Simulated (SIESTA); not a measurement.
NbW under changes of volume

One of the cells (17.249 Å³/atom); the others are scaled copies at fixed shape and fractional positions:

```
CELL_PARAMETERS angstrom
1.62814 -2.28868 0.00000
1.62814 2.28868 0.00000
0.00000 0.00000 4.62895
ATOMIC_POSITIONS crystal
W 0.50000 0.50000 0.50000
Nb 0.00000 0.00000 0.00000
```

The cell comes from a database or a generator and needn't be the stable form of this composition.

| Item | Value |
| --- | --- |
| Program | SIESTA 5.4.2 |
| Functional | PBEsol |
| Potentials or basis | PseudoDojo 0.4 standard (PBEsol files) |
| Basis | DZP (energy shift 0.003 Ry; two zetas on semicore shells) |
| Grid cutoff | 800 Ry |
| Energy shift | 0.003 Ry |
| k mesh | 10 × 10 × 6 |
| Occupations | fermi-dirac, width 0.05 eV |
| Spin | no spin polarisation |

```csv
volume (Å³/atom),energy over the lowest point (meV/atom),pressure (GPa)
15.896,?,?
16.234,7.75,6.6
16.572,0.00,1.0
17.249,17.25,-8.6
17.587,40.05,-12.7
17.925,71.02,-16.4
```

Q: What does the run at 15.896 Å³/atom give?

A: Energy over the lowest point 28.07 meV/atom; pressure 12.8 GPa.

Worked out: A Birch-Murnaghan fit of order 3 (a polynomial in V^(-2/3)) to the other rows has its minimum at 16.63 Å³/atom with B0 = V·E''(V) = 258 GPa and B' = 4.3 at fixed shape and positions, which overstates the stiffness. It gives 28.07 meV/atom at 15.896 Å³/atom, against the run's 28.07, and -dE/dV = 12.8 GPa, against 12.8.

Energies are extrapolated to zero smearing.

Caveats: short orbitals over semicore shells can move pressures by several GPa; the basis of atomic orbitals isn't converged, which shifts pressures, moduli and gaps.

Run times: 6 timed runs behind this (PBEsol single point; inputs of 2 atoms) needed 92 s to 1.8 min of wall time each (median 1.7 min), on one thread of Arm Neoverse V1. Launch command of the longest: `siesta < NbW.fdf > NbW.out 2>&1`. The hosts were shared with other jobs.
